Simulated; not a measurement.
The cell is a 12-atom cell of YCuW2O8 (P-1) from a materials database; cell and atoms were relaxed with r2SCAN. It is triclinic, P-1 (No. 2); conventional cell a = 4.999 Å, b = 6.013 Å, c = 6.038 Å, α = 109.6°, β = 91.9°, γ = 113.1°, 12.86 Å³ an atom. Around Y lie 6 O at 2.27–2.30 Å; around Cu lie 2 O at 1.83 Å; around W lie 6 O at 1.77–2.25 Å; around O lie 1 W at 1.78 Å and 1 Y at 2.27 Å; around O lie 1 W at 1.77 Å and 1 Y at 2.30 Å; around O lie 1 Cu at 1.83 Å and 2 W at 1.87–2.25 Å; around O lie 2 W at 1.96–2.11 Å and 1 Y at 2.28 Å.

```cif
data_structure
_symmetry_space_group_name_H-M 'P-1'
_symmetry_Int_Tables_number 2
_cell_length_a 4.9988
_cell_length_b 6.0133
_cell_length_c 6.0378
_cell_angle_alpha 109.630
_cell_angle_beta 91.914
_cell_angle_gamma 113.146
_cell_volume 154.29
loop_
_atom_site_label
_atom_site_type_symbol
_atom_site_symmetry_multiplicity
_atom_site_Wyckoff_symbol
_atom_site_fract_x
_atom_site_fract_y
_atom_site_fract_z
_atom_site_occupancy
Y1 Y 1 c 0.00000 0.50000 0.00000 1
Cu1 Cu 1 h 0.50000 0.50000 0.50000 1
W1 W 2 i 0.75624 0.02024 0.32867 1
O1 O 2 i 0.49061 0.76633 0.07167 1
O2 O 2 i 0.99330 0.24516 0.21336 1
O3 O 2 i 0.45691 0.79573 0.52407 1
O4 O 2 i 0.03245 0.19350 0.66850 1
```

4 runs of a plane-wave code on this cell differ in the functional (and in the settings that go with it). Levels are in eV from each run's valence top; v1 is the last filled band, c1 the first empty one.

Run A, mean stress +5.2 GPa (compression positive):
```tsv
point	v4	v3	v2	v1	c1	c2
Γ	-0.81	-0.75	-0.51	-0.39	1.69	1.94
X	-0.79	-0.76	-0.59	-0.24	1.76	1.77
Y	-0.78	-0.75	-0.49	-0.37	1.71	1.83
```

Run B, mean stress -1.4 GPa (compression positive):
```tsv
point	v4	v3	v2	v1	c1	c2
Γ	-1.34	-1.28	-0.87	-0.44	2.80	3.07
X	-1.32	-1.26	-0.95	-0.31	2.92	2.98
Y	-1.32	-1.26	-0.85	-0.42	2.85	3.00
```

Run C, mean stress -1.4 GPa (compression positive):
```tsv
point	v4	v3	v2	v1	c1	c2
Γ	-1.34	-1.29	-0.87	-0.44	3.57	3.84
X	-1.32	-1.27	-0.96	-0.31	3.68	3.74
Y	-1.33	-1.27	-0.85	-0.43	3.61	3.77
```

Run D, mean stress 0.0 GPa (compression positive):
```tsv
point	v4	v3	v2	v1	c1	c2
Γ	-0.88	-0.83	-0.57	-0.39	1.74	2.00
X	-0.87	-0.84	-0.65	-0.24	1.82	1.86
Y	-0.85	-0.83	-0.56	-0.37	1.78	1.91
```

Question: Match the runs to PBE, r2SCAN, HSE06, PBE0.

Answer: A is PBE, B is HSE06, C is PBE0, D is r2SCAN. In order of the gap: PBE 1.27, r2SCAN 1.33, HSE06 2.38, PBE0 3.14 eV. The stress vanishes for r2SCAN, which relaxed the cell.

Calculated for a static, non-magnetic cell.

Spin-orbit coupling is left out, which matters wherever the heavy atoms make up the band edges.

The stress of a hybrid is loosely converged in these runs.

The meshes of the hybrids are coarse, so their gaps aren't converged to the digits shown.

Wall times with 12 atoms in the input: PBE band structure, 26 s; r2SCAN single point, 52 s; PBE relaxation, 2 min; r2SCAN relaxation, 3.1 min; PBE0 single point, 4.9 min; HSE06 single point, 5 min. They ran on 8 threads of Arm Neoverse N1. Launch command: `dft run input.yaml --threads 8 --pin off --max-ram 11059MiB --backend cpu --events-out ev --progress --plain --runs-dir out`. The times give a sense of scale, and aren't a controlled comparison. The hosts were shared, and the program was a development build.
